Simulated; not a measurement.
# KCrSe$_{2}$: do energies and stresses tell the same story?

Computed with an electronic-structure code, DFT PBE, scalar-relativistic, plane waves, PAW.

Settings: cutoff 420 eV, Γ-centred mesh 9×9×9 on the computed 4-atom cell, Gaussian smearing of 0.02 eV; collinear spin from starting moments 0 3.21 0 0 μB.

Relaxed cell: R-3m, a = 3.859 Å, b = 3.859 Å, c = 22.209 Å, α = 90.00°, β = 90.00°, γ = 120.00°, 4 atoms in the primitive cell. Whether it is the stable form of this composition wasn't checked.

Energies at zero smearing and pressures from the stress tensor, at volumes with shape and atoms relaxed:
```
V (Å³/atom) E − E(first) (meV/atom) P (GPa)
     21.723                     0.00     5.24
     22.439                   -18.69     3.19
     23.155                   -28.97     1.46
     23.871                   -32.14    -0.01
     24.587                   -29.30    -1.24
     25.303                   -21.39    -2.28
```

Problem. Check P = −dE/dV between neighbouring volumes, and get the bulk modulus from the pressures alone.

Solution. With 1 eV/Å³ = 160.2 GPa:
| middle V (Å³/atom) | −ΔE/ΔV (GPa) | mean P (GPa) |
| --- | --- | --- |
| 22.081 | 4.182 | 4.213 |
| 22.797 | 2.299 | 2.327 |
| 23.513 | 0.709 | 0.729 |
| 24.229 | -0.635 | -0.623 |
| 24.945 | -1.769 | -1.761 |

The two differ by 0.03 GPa at most. The mean of two end pressures misses the average over a step by about ΔV² P″/12, up to 0.03 GPa here; with that taken off 0.01 GPa remains. Around V = 23.871 Å³/atom, the two neighbours give B = −V ΔP/ΔV = 23.871 × 2.70 / 1.432 = 45.1 GPa, against B0 = 44.7 GPa from the Birch–Murnaghan fit of the energies.

The cell holds one magnetic atom, so it can only be ferromagnetic; an antiferromagnetic order may lie lower.

Only this magnetic start was tried.

2 further runs of this set didn't finish or converge.

Time and hardware: 6 of the runs behind this (inputs of 4 atoms) took 90 s to 2.2 min of wall time each (median 1.7 min), on one thread (processor not recorded). Launch command: `dft run input.yaml --threads 1 --pin off --max-ram 2560MiB --backend cpu --events-out ev --progress --plain --runs-dir out`. The program was a development build.
